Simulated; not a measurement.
# GaP (R-3m): reference runs

Reference runs on GaP: the cell as given and a disturbed copy.

All numbers are computed with an electronic-structure code; they aren't measurements. Logs are shortened: lines on timing, memory, paths and dates and some standing lists are left out, and cuts for length are marked.

### 1 The structure

It takes space group R-3m (No. 166, trigonal). The conventional cell has a = 3.886 Å, b = 3.886 Å, c = 19.292 Å, α = 90.00°, β = 90.00°, γ = 120.00°. Around Ga (site symmetry 3m) lie 3 P at 2.40 Å and 1 Ga at 2.49 Å. Around P (site symmetry 3m) lie 1 P at 2.21 Å and 3 Ga at 2.40 Å.

Measurements of this composition are mostly on another form, of space group No. 216.

### 2 Single point, PBE

input.yaml

```yaml
crystal:
  lattice:
    - [1.9430151755, 1.1218003346, 6.4308101003]
    - [-1.9430151755, 1.1218003346, 6.4308101003]
    - [0.0, -2.2436006692, 6.4308101003]
  atoms:
    - { symbol: Ga, position: [0.564628, 0.564628, 0.564628] }
    - { symbol: Ga, position: [0.435372, 0.435372, 0.435372] }
    - { symbol: P, position: [0.942611, 0.942611, 0.942611] }
    - { symbol: P, position: [0.057389, 0.057389, 0.057389] }
hamiltonian:
  xc: pbe
  pseudopotentials: { kind: paw }
kpoints:
  mp_grid: { grid: [8, 8, 8] }
scf:
  occupations: { method: fermi_dirac, width: 0.05 }
output:
  forces: true
  stress: true
  eigenvalues: true
```

Potentials or basis: built-in PAW.

On the command line:

```bash
dft run input.yaml --threads 2 --pin off --max-ram 5120MiB --backend cpu --events-out ev --progress --plain --runs-dir out
```

Standard output:

```text
Warning: RAYON_NUM_THREADS=2 ignored (pool sized by the plan → 2); use --threads N
basis.fft_grid_basis auto: the FFT boxes are laid along the combinations [[1, 0, -1], [0, 1, -1], [0, 0, 1]] of the cell's own vectors, 3.886, 3.886 and 6.811 Å long. The dense box has 27×27×48 points. Along the cell's own vectors, as sized, it would have 48×48×48, 3.16 times as many. Of the 12 symmetry operations that the crystal satisfies within crystal.symmetry.tolerance (time reversal apart; of a slab, those that keep its plane) the dense box along the cell's own vectors carries 12, and the one as laid loses 8 of those. basis.fft_grid_basis: typed keeps the cell's own vectors: state it where this run's energies or levels are differenced outside the engine with another run's, or held beside a run that keeps those vectors.
Engine: dft, x86_64-unknown-linux-gnu
Pseudopotentials: kind: paw
Pseudopotential: Ga, paw, valence charge 13, recommended cutoff 420 eV (normal), Ga.paw
Pseudopotential: P, paw, valence charge 5, recommended cutoff 420 eV (normal), P.paw
Functional definition: PBE
  parameter kappa = 0.804
  parameter beta = 0.06672455060314922
  exchange = pbe_x(kappa = kappa, mu = beta*pi^2/3)
  correlation = pbe_c(beta = beta)
Crystal: 4 atoms, lattice volume = 84.102 Å³
Basis set: ecut = 420 eV, 1677 PW (Γ), FFT grids on a1−a3, a2−a3, a3, exchange–correlation on 54×54×96 points (8 copies of the dense FFT grid, shifted against one another)
Bands: 22, of which v1, the nominal top of the filled ones, is band 18 counted from 1 (17 counted from 0)
Symmetry: 12 space group operations
Space group: R-3m (ITA 166), of the structure as read, at distance tolerance 4.4e-5 Å
k-points: 65 of 512
Non-local potential: Ga, projectors of the file, l = 0: 2, l = 1: 2, l = 2: 3, l = 3: 1
Non-local potential: P, projectors of the file, l = 0: 2, l = 1: 2, l = 2: 2
PAW form: soft (Blöchl's): semilocal exchange-correlation on the pseudo side does not see the compensation charge
PAW one-centre angular grid: Ga, 590 points (default); XC on 64 Gauss nodes
PAW one-centre angular grid: P, 110 points (default); XC on 64 Gauss nodes
Initial density: superposition of atomic densities (neutral atoms: chi_scale 0, normalization atom), corrected by the library's trained network
Initial wavefunctions: pseudopotential atomic-orbital guess
Functional: x = pbe(κ = 0.804, μ = 0.2195149727645171), c = pbe(β = 0.06672455060314922)
SCF iter   1: F=—  HF=-9078.600492 eV  |F-HF|=—  |Δ(HF+E_count)|=         —  Δρ=2.70e-3  dr2=2.09e-2  ethr=1.77e-3  ⟨swp⟩=6.4  Hψ=7365  notcnv=0
preconditioner: auto → Resta (q_TF=auto, 2.369 Å⁻¹)  ε∞=4.2  [insulator: Δε(μ)=0.796 eV  Ē_g=13.625 eV  σ=0.050 eV  W_gap=1.00  n_scr=22 (ndim 8)  ℏωp=24.3 eV  f_vac=0.016  D(μ)=0.00/eV (n_scr^D=0)  ε∞_Penn≈4.2]
SCF iter   2: F=—  HF=-9078.593908 eV  |F-HF|=—  |Δ(HF+E_count)|=   6.58e-3  Δρ=1.05e-3  dr2=1.27e-3  ethr=5.79e-5  ⟨swp⟩=3.1  Hψ=3520  notcnv=0
SCF iter   3: F=—  HF=-9078.593737 eV  |F-HF|=—  |Δ(HF+E_count)|=   1.71e-4  Δρ=4.89e-4  dr2=2.33e-4  ethr=3.52e-6  ⟨swp⟩=2.0  Hψ=2600  notcnv=0
SCF iter   4: F=—  HF=-9078.593742 eV  |F-HF|=—  |Δ(HF+E_count)|=   5.41e-6  Δρ=2.45e-4  dr2=5.68e-5  ethr=6.48e-7  ⟨swp⟩=2.0  Hψ=2616  notcnv=0
SCF iter   5: F=—  HF=-9078.593800 eV  |F-HF|=—  |Δ(HF+E_count)|=   5.73e-5  Δρ=6.34e-5  dr2=3.91e-6  ethr=1.58e-7  ⟨swp⟩=2.1  Hψ=2096  notcnv=0
SCF iter   6: F=—  HF=-9078.593802 eV  |F-HF|=—  |Δ(HF+E_count)|=   2.62e-6  Δρ=1.58e-5  dr2=1.45e-7  ethr=1.09e-8  ⟨swp⟩=2.0  Hψ=2654  notcnv=0
SCF iter   7: F=-9078.593802 eV  HF=-9078.593802 eV  |F-HF|=1.47e-8  |Δ(HF+E_count)|=   1.79e-7  Δρ=7.38e-6  dr2=2.45e-8  ethr=2.78e-10  ⟨swp⟩=7.2  Hψ=7015  notcnv=0
SCF 1 converged in 7 iterations: F = -9078.593802 eV  dr2 = 2.45e-8
SCF converged after 7 iterations
Free energy (F): -9078.593802 eV
Harris-Foulkes:  -9078.593802 eV  (|F-HF|=1.47e-8)
Internal energy: -9078.593799 eV  (E = F + TS)
E sigma→0 (E₀):  -9078.593801 eV
Entropy (-TS):   -0.000004 eV (-0.001 meV/atom)
Fermi energy:    7.384836 eV
--- Per-component energies (eV) ---
  E_band       = -126.631472
  E_kinetic    = 371.227878
  E_local      = -4517.741039  (includes V_loc(G=0)·N_el)
  E_nonlocal   = 915.389622
  E_hartree    = 2088.253769
  E_xc         = -261.019502
  E_vxc        = -237.244511  (∫ρ·V_xc dr)
  E_paw        = -5114.727943  (= ΣΔE_a)
  E_vpaw       = -834.759981  (= ΣTr[D̂ρ^β])
  E_aug_tail   = -0.000209  (compensation charges beyond the density's cutoff)
  E_ewald      = -2559.976375
  E_smearing   = -0.000004  (= −TS)
  E_closure    = 0.000000  (closes the sum)
  Σ components = -9078.593802   (vs F -9078.593802, Δ=0.00e0)
--- Forces (eV/Å), atoms counted from 1 ---
  atom   1  Ga     0.00000000    -0.00000000    -0.05345683
  atom   2  Ga     0.00000000     0.00000000     0.05345683
  atom   3  P      0.00000000    -0.00000000    -0.05322827
  atom   4  P     -0.00000000     0.00000000     0.05322827
  max |Σ_I F_I| component: 2.78e-17 eV/Å
--- Stress (GPa, compression-positive) ---
       -0.031909       0.000000       0.000000
        0.000000      -0.031909       0.000000
        0.000000       0.000000       0.176470
  P = ⅓ Tr σ = 0.0376 GPa (0.376 kbar)
--- Band table (eV; the first three rows and the last of 65) ---
  k-point 0: bands = ["-7.7707", "-7.6441", "-7.6441", "-7.6304", "-7.6304", "-7.5790", "-7.5790", "-7.4576", "-7.4576", "-7.4459", "-6.1616", "-3.4558", "-0.1907", "5.1680", "5.1680", "6.7039", "6.9618", "6.9618", "8.1045", "8.4585", "9.7113", "10.6281"]
  k-point 1: bands = ["-7.7675", "-7.6628", "-7.6423", "-7.6394", "-7.6240", "-7.5817", "-7.5752", "-7.4648", "-7.4584", "-7.4300", "-6.0058", "-3.3133", "-0.0911", "4.2034", "4.9748", "5.5729", "6.4284", "6.5863", "8.9568", "9.1680", "9.8675", "10.9186"]
  k-point 2: bands = ["-7.7612", "-7.7015", "-7.6576", "-7.6392", "-7.6084", "-7.5887", "-7.5646", "-7.4726", "-7.4605", "-7.4036", "-5.5873", "-2.9121", "0.0791", "2.8731", "3.6963", "4.5812", "5.6968", "5.9176", "9.1310", "9.5840", "9.9165", "11.8880"]
  k-point 64: bands = ["-7.7685", "-7.6417", "-7.6417", "-7.6331", "-7.6331", "-7.5802", "-7.5802", "-7.4594", "-7.4560", "-7.4560", "-5.9314", "-4.1734", "1.8767", "3.2497", "5.2579", "5.2579", "6.7128", "6.7128", "8.0999", "9.3266", "10.8118", "10.8118"]
```

Wall time 2.1 s (2 threads of AMD EPYC 9R14 (Zen 4), shared host); peak memory 0.45 GiB.

Results:

```
Free energy            : -9078.5938 eV
Pressure               : 0.0 GPa
Largest force          : 0.053 eV/Å
Band gap on the k mesh : 0.83 eV, indirect (least direct gap 1.13 eV)
```

Forces in eV/Å, atoms in the order of the input:
```
Ga   0.000  0.000 -0.053
Ga   0.000  0.000  0.053
P    0.000  0.000 -0.053
P    0.000  0.000  0.053
```

A k mesh can miss the band edges. Expect the measured gap to be larger: semilocal functionals such as PBE lack the derivative discontinuity.

### 3 Single point, PBE (atoms moved at random, drawn with an rms of 0.05 Å)

input.yaml

```yaml
crystal:
  lattice:
    - [1.9430151755, 1.1218003346, 6.4308101003]
    - [-1.9430151755, 1.1218003346, 6.4308101003]
    - [0.0, -2.2436006692, 6.4308101003]
  atoms:
    - { symbol: Ga, position: [0.551569, 0.568809, 0.573289] }
    - { symbol: Ga, position: [0.421272, 0.426557, 0.447093] }
    - { symbol: P, position: [0.936592, 0.950531, 0.935712] }
    - { symbol: P, position: [0.053032, 0.060416, 0.06] }
hamiltonian:
  xc: pbe
  pseudopotentials: { kind: paw }
kpoints:
  mp_grid: { grid: [8, 8, 8] }
scf:
  occupations: { method: fermi_dirac, width: 0.05 }
output:
  forces: true
  stress: true
  eigenvalues: true
```

Potentials or basis: built-in PAW.

On the command line:

```bash
dft run input.yaml --threads 2 --pin off --max-ram 5120MiB --backend cpu --events-out ev --progress --plain --runs-dir out
```

Standard output:

```text
Warning: RAYON_NUM_THREADS=2 ignored (pool sized by the plan → 2); use --threads N
basis.fft_grid_basis auto: the FFT boxes are laid along the combinations [[1, 0, -1], [0, 1, -1], [0, 0, 1]] of the cell's own vectors, 3.886, 3.886 and 6.811 Å long. The dense box has 27×27×48 points. Along the cell's own vectors, as sized, it would have 48×48×48, 3.16 times as many. basis.fft_grid_basis: typed keeps the cell's own vectors: state it where this run's energies or levels are differenced outside the engine with another run's, or held beside a run that keeps those vectors.
Engine: dft, x86_64-unknown-linux-gnu
Pseudopotentials: kind: paw
Pseudopotential: Ga, paw, valence charge 13, recommended cutoff 420 eV (normal), Ga.paw
Pseudopotential: P, paw, valence charge 5, recommended cutoff 420 eV (normal), P.paw
Functional definition: PBE
  parameter kappa = 0.804
  parameter beta = 0.06672455060314922
  exchange = pbe_x(kappa = kappa, mu = beta*pi^2/3)
  correlation = pbe_c(beta = beta)
Crystal: 4 atoms, lattice volume = 84.102 Å³
Basis set: ecut = 420 eV, 1677 PW (Γ), FFT grids on a1−a3, a2−a3, a3, exchange–correlation on 54×54×96 points (8 copies of the dense FFT grid, shifted against one another)
Bands: 22, of which v1, the nominal top of the filled ones, is band 18 counted from 1 (17 counted from 0)
Symmetry: 1 space group operations
Space group: P1 (ITA 1), of the structure as read, at distance tolerance 4.4e-5 Å
k-points: 260 of 512 (time reversal used)
Non-local potential: Ga, projectors of the file, l = 0: 2, l = 1: 2, l = 2: 3, l = 3: 1
Non-local potential: P, projectors of the file, l = 0: 2, l = 1: 2, l = 2: 2
PAW form: soft (Blöchl's): semilocal exchange-correlation on the pseudo side does not see the compensation charge
PAW one-centre angular grid: Ga, 590 points (default); XC on 64 Gauss nodes
PAW one-centre angular grid: P, 110 points (default); XC on 64 Gauss nodes
Initial density: superposition of atomic densities (neutral atoms: chi_scale 0, normalization atom), corrected by the library's trained network
Initial wavefunctions: pseudopotential atomic-orbital guess
Functional: x = pbe(κ = 0.804, μ = 0.2195149727645171), c = pbe(β = 0.06672455060314922)
SCF iter   1: F=—  HF=-9078.545452 eV  |F-HF|=—  |Δ(HF+E_count)|=         —  Δρ=2.99e-3  dr2=2.63e-2  ethr=1.77e-3  ⟨swp⟩=6.4  Hψ=29562  notcnv=0
preconditioner: auto → Resta (q_TF=auto, 2.369 Å⁻¹)  ε∞=4.2  [insulator: Δε(μ)=0.841 eV  Ē_g=13.613 eV  σ=0.050 eV  W_gap=1.00  n_scr=22 (ndim 8)  ℏωp=24.3 eV  f_vac=0.016  D(μ)=0.00/eV (n_scr^D=0)  ε∞_Penn≈4.2]
SCF iter   2: F=—  HF=-9078.537488 eV  |F-HF|=—  |Δ(HF+E_count)|=   7.96e-3  Δρ=1.18e-3  dr2=1.85e-3  ethr=7.32e-5  ⟨swp⟩=3.1  Hψ=13898  notcnv=0
SCF iter   3: F=—  HF=-9078.537177 eV  |F-HF|=—  |Δ(HF+E_count)|=   3.11e-4  Δρ=5.52e-4  dr2=2.94e-4  ethr=5.14e-6  ⟨swp⟩=2.0  Hψ=10400  notcnv=0
SCF iter   4: F=—  HF=-9078.537134 eV  |F-HF|=—  |Δ(HF+E_count)|=   4.31e-5  Δρ=2.67e-4  dr2=7.05e-5  ethr=8.17e-7  ⟨swp⟩=2.0  Hψ=10431  notcnv=0
SCF iter   5: F=—  HF=-9078.537189 eV  |F-HF|=—  |Δ(HF+E_count)|=   5.49e-5  Δρ=7.09e-5  dr2=4.84e-6  ethr=1.96e-7  ⟨swp⟩=2.2  Hψ=8628  notcnv=0
SCF iter   6: F=—  HF=-9078.537192 eV  |F-HF|=—  |Δ(HF+E_count)|=   3.03e-6  Δρ=1.84e-5  dr2=2.20e-7  ethr=1.34e-8  ⟨swp⟩=2.0  Hψ=10621  notcnv=0
SCF iter   7: F=-9078.537192 eV  HF=-9078.537192 eV  |F-HF|=9.44e-8  |Δ(HF+E_count)|=   3.10e-7  Δρ=1.06e-5  dr2=5.36e-8  ethr=2.78e-10  ⟨swp⟩=7.8  Hψ=29518  notcnv=0
SCF 1 converged in 7 iterations: F = -9078.537192 eV  dr2 = 5.36e-8
SCF converged after 7 iterations
Free energy (F): -9078.537192 eV
Harris-Foulkes:  -9078.537192 eV  (|F-HF|=9.44e-8)
Internal energy: -9078.537190 eV  (E = F + TS)
E sigma→0 (E₀):  -9078.537191 eV
Entropy (-TS):   -0.000002 eV (-0.000 meV/atom)
Fermi energy:    7.384214 eV
--- Per-component energies (eV) ---
  E_band       = -126.702321
  E_kinetic    = 371.206024
  E_local      = -4502.738473  (includes V_loc(G=0)·N_el)
  E_nonlocal   = 915.524660
  E_hartree    = 2080.737043
  E_xc         = -260.975044
  E_vxc        = -237.198753  (∫ρ·V_xc dr)
  E_paw        = -5114.847254  (= ΣΔE_a)
  E_vpaw       = -834.956829  (= ΣTr[D̂ρ^β])
  E_aug_tail   = -0.000221  (compensation charges beyond the density's cutoff)
  E_ewald      = -2567.443925
  E_smearing   = -0.000002  (= −TS)
  E_closure    = 0.000000  (closes the sum)
  Σ components = -9078.537192   (vs F -9078.537192, Δ=0.00e0)
--- Forces (eV/Å), atoms counted from 1 ---
  atom   1  Ga     0.06813055     0.35893364    -0.53737783
  atom   2  Ga    -0.04220092     0.42275786     0.80636442
  atom   3  P     -0.05010574    -0.39080125     0.35611072
  atom   4  P      0.02417635    -0.39088372    -0.62511768
  max |Σ_I F_I| component: 2.04e-5 eV/Å
--- Stress (GPa, compression-positive) ---
        0.885833       0.093935      -0.091604
        0.093935       0.977172       0.096760
       -0.091604       0.096760      -1.306956
  P = ⅓ Tr σ = 0.1853 GPa (1.853 kbar)
--- Band table (eV; the first three rows and the last of 260) ---
  k-point 0: bands = ["-7.7482", "-7.6818", "-7.6726", "-7.6133", "-7.6091", "-7.5684", "-7.5662", "-7.4675", "-7.4524", "-7.4519", "-6.1348", "-3.5704", "0.0192", "5.1222", "5.1566", "6.8067", "6.8429", "6.9872", "7.9774", "8.4459", "9.5048", "10.6371"]
  k-point 1: bands = ["-7.7484", "-7.6908", "-7.6667", "-7.6203", "-7.6112", "-7.5735", "-7.5637", "-7.4642", "-7.4528", "-7.4448", "-5.9760", "-3.4279", "0.1150", "4.1269", "4.9491", "5.4756", "6.4491", "6.6925", "8.8614", "9.0880", "9.7986", "10.9155"]
  k-point 2: bands = ["-7.7579", "-7.7032", "-7.6535", "-7.6427", "-7.6065", "-7.5860", "-7.5518", "-7.4673", "-7.4540", "-7.4203", "-5.5459", "-3.0261", "0.2467", "2.7922", "3.6099", "4.5392", "5.7936", "5.9264", "9.0481", "9.4842", "9.9180", "11.9164"]
  k-point 259: bands = ["-7.7445", "-7.6819", "-7.6725", "-7.6138", "-7.6093", "-7.5696", "-7.5680", "-7.4818", "-7.4509", "-7.4502", "-5.9007", "-4.2398", "1.9928", "3.4572", "5.2026", "5.2435", "6.5842", "6.6336", "7.9629", "9.1796", "10.7621", "10.7774"]
```

Wall time 13 s (2 threads of AMD EPYC 9R14 (Zen 4), shared host); peak memory 0.67 GiB.

What came out:

```yaml
Free_energy: -9078.5372 eV
Pressure: 0.2 GPa
Largest_force: 0.911 eV/Å
Band_gap_on_the_k_mesh: 0.83 eV, indirect (least direct gap 0.99 eV)
```

Forces in eV/Å, atoms in the order of the input:
```
Ga   0.068  0.359 -0.537
Ga  -0.042  0.423  0.806
P   -0.050 -0.391  0.356
P    0.024 -0.391 -0.625
```

Stress tensor (GPa, compression positive):
```
 0.89  0.09 -0.09
 0.09  0.98  0.10
-0.09  0.10 -1.31
```

Levels at points of the mesh, in eV from the valence-band top:
| k point | band 14 | band 15 | band 16 | band 17 | band 18 | band 19 | band 20 | band 21 | band 22 |
| --- | --- | --- | --- | --- | --- | --- | --- | --- | --- |
| (0.00, 0.00, 0.00) | -1.87 | -1.83 | -0.18 | -0.14 | 0.00 | 0.99 | 1.46 | 2.52 | 3.65 |
| (0.00, 0.00, -0.50) | -5.65 | -4.38 | -2.91 | -2.49 | -1.87 | 1.53 | 2.58 | 3.53 | 4.61 |
| (0.00, -0.50, 0.00) | -5.66 | -4.40 | -2.92 | -2.45 | -1.86 | 1.51 | 2.57 | 3.46 | 4.64 |
| (0.00, -0.50, -0.50) | -6.84 | -3.79 | -3.16 | -1.37 | -0.34 | 0.86 | 1.38 | 1.58 | 3.83 |
| (-0.50, 0.00, 0.00) | -5.69 | -4.39 | -2.91 | -2.47 | -1.85 | 1.53 | 2.59 | 3.49 | 4.62 |
| (-0.50, 0.00, -0.50) | -6.81 | -3.80 | -3.17 | -1.38 | -0.32 | 0.83 | 1.35 | 1.58 | 3.84 |
| (-0.50, -0.50, 0.00) | -6.72 | -3.77 | -3.16 | -1.39 | -0.36 | 0.89 | 1.38 | 1.57 | 3.79 |
| (-0.50, -0.50, -0.50) | -3.53 | -1.78 | -1.74 | -0.40 | -0.35 | 0.98 | 2.19 | 3.77 | 3.79 |
